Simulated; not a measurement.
# GdP under changes of volume

One of the cells (23.638 Å³/atom); the others are scaled copies at fixed shape and fractional positions:

```
Gd P
1.0
     0.00000    2.86994    2.86994
     2.86994    0.00000    2.86994
     2.86994    2.86994    0.00000
Gd P
1 1
Direct
  0.00000 0.00000 0.00000
  0.50000 0.50000 0.50000
```

The cell comes from a database or a generator and needn't be the stable form of this composition.

| Quantity | Value |
| --- | --- |
| Program | unnamed code |
| Functional | PBE |
| Potentials or basis | built-in PAW |
| Cutoff | 420 eV (not typed: the program's choice for these potentials) |
| k mesh | 8 × 8 × 8 |
| Occupations | fermi-dirac, width 0.05 eV |
| Spin | collinear spin, ferromagnetic start |
| Starting moments | [7.0, 0.0] μB |

| volume (Å³/atom) | energy over the lowest point (meV/atom) | pressure (GPa) | moment (μB per cell) |
| --- | --- | --- | --- |
| 22.220 | 20.67 | 5.2 | 6.97 |
| 22.693 | 8.33 | 3.2 | 6.98 |
| 23.166 | ? | ? | ? |
| 23.638 | 0.00 | -0.3 | 6.99 |
| 24.111 | 3.02 | -1.8 | 6.99 |
| 24.584 | 10.24 | -3.1 | 6.99 |
| 25.057 | 21.26 | -4.3 | 7.00 |

Question: What does the run at 23.166 Å³/atom give?

Answer: Energy over the lowest point 1.61 meV/atom; pressure 1.4 GPa; moment 6.98 μB per cell.

Worked out: A Birch-Murnaghan fit of order 3 (a polynomial in V^(-2/3)) to the other rows has its minimum at 23.56 Å³/atom with B0 = V·E''(V) = 79 GPa and B' = 3.9. It gives 1.61 meV/atom at 23.166 Å³/atom, against the run's 1.61, and -dE/dV = 1.4 GPa, against 1.4. A straight line through the other rows of the moment, of slope 0.00893 μB per Å³/atom, gives 6.98 μB, against the run's 6.98.

Energies are extrapolated to zero smearing.

Caveats: a cell with one magnetic atom can't hold antiferromagnetic order, which such compounds often take; without U or exact exchange the f levels are misplaced, which can shift volumes.

Timing: 7 timed runs behind this (PBE single point; inputs of 2 atoms) needed 3.1 to 4 s of wall time each (median 3.5 s), on 2 threads of Arm Neoverse V1. Launch command: `dft run input.yaml --threads 2 --pin off --max-ram 5120MiB --backend cpu --events-out ev --progress --plain --runs-dir out`. The hosts were shared, and the program was a development build.
